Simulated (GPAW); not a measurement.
Here is a GPAW 26.7.0 calculation.

run.py

```python
from ase import Atoms
from ase.filters import FrechetCellFilter
from ase.io import write
from ase.optimize import BFGS
from ase.units import GPa
from gpaw import GPAW, PW, setup_paths

setup_paths.insert(0, '.')

atoms = Atoms(['Au', 'Au', 'Ti', 'Ti'],
              cell=[[3.32226218, 0.0, 0.0],
                    [0.0, 3.32226218, 0.0],
                    [0.0, 0.0, 6.10292196]],
              scaled_positions=[[0.5, 0.0, 0.63965515],
                                [0.0, 0.5, 0.36034485],
                                [0.5, 0.0, 0.13550115],
                                [0.0, 0.5, 0.86449885]],
              pbc=True)

calc = GPAW(mode=PW(600),
            xc='PBEsol',
            kpts={'size': (5, 5, 3), 'gamma': True},
            occupations={'name': 'fermi-dirac', 'width': 0.05},
            nbands=43,
            convergence={'density': 1e-05, 'forces': 0.0001},
            maxiter=150,
            txt='gpaw.txt')
atoms.calc = calc
opt = BFGS(FrechetCellFilter(atoms, scalar_pressure=5 * GPa), trajectory='relax.traj', logfile='-')
done = opt.run(fmax=0.02, steps=60)
calc.write('gs.gpw')
write('result.traj', atoms)
print('Converged:', done)
print('Cell:', atoms.cell.cellpar().round(4))
print('Volume:', round(atoms.get_volume(), 4))
print(atoms.get_scaled_positions().round(5))
```

Potentials or basis: PAW data sets generated in the run's folder for this functional, pw.

Run with:

```bash
$ gpaw-setup -f PBEsol Au Ti
$ OMP_NUM_THREADS=1 python run.py
```

Q: What does it give for the relaxed volume?

A: 16.06 Å³/atom.

Q: Estimate the relaxed cell.

A: a = 3.294 Å, b = 3.294 Å, c = 5.920 Å, α = 90.00°, β = 90.00°, γ = 90.00°.

Q: What does it give for the space group after relaxing (to 0.05 Å)?

A: P4/nmm (No. 129).

Forces on the atoms (eV/Å):
```
Au   0.000  0.000 -0.006
Au   0.000  0.000  0.006
Ti   0.000  0.000  0.002
Ti   0.000  0.000 -0.002
```

Caveat: the k mesh is coarse (spacing up to 0.38 Å⁻¹), so the values aren't converged; with these Cu and Au data sets, volumes or pressures lay over 1.5 % or 2 GPa off other programs in two to four cells of ten; the real-space grid changes only in steps as the cell moves. The run has no spin-orbit coupling, so splittings on Au are missing.

Run time: the PBEsol cell relaxation behind this (4 atoms in its input) took 2.9 min on one thread of Arm Neoverse V2. The host was shared, so the time is rough.
